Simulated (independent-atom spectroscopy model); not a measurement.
Simulated microprobe data: single-scattering Monte Carlo (8000 tracks, Dirac elastic cross sections, Joy-Luo stopping), k-ratios against notional pure-element standards, absorption on the way out, no fluorescence or Coster-Kronig feeding. H to Be give no line.

Task: At 10 keV and take-off angle 40° a compound of density 4.797 g/cm³ gives the k-ratios Cs Lα 0.264, Pd Lα 0.108, I Lα 0.254, Br Lα 0.283. It holds only these elements. What is its simplest formula?

Result: The composition follows by iterating the matrix correction: Cs₂PdI₂Br₄, with mass fractions Cs 28.1 %, Pd 11.3 %, I 26.8 %, Br 33.8 %. The matrix corrections, mass fraction over k-ratio, are Cs 1.06, Pd 1.04, I 1.06, Br 1.19; the escaping fractions of the generated X-rays are Cs 0.95, Pd 0.88, I 0.94, Br 0.68.

Run: 0.50 s of CPU time on 1 thread of Intel(R) Xeon(R) Processor @ 2.60GHz (shared host), peak memory 0.87 GiB. The time includes the standards where they had not yet been cached.
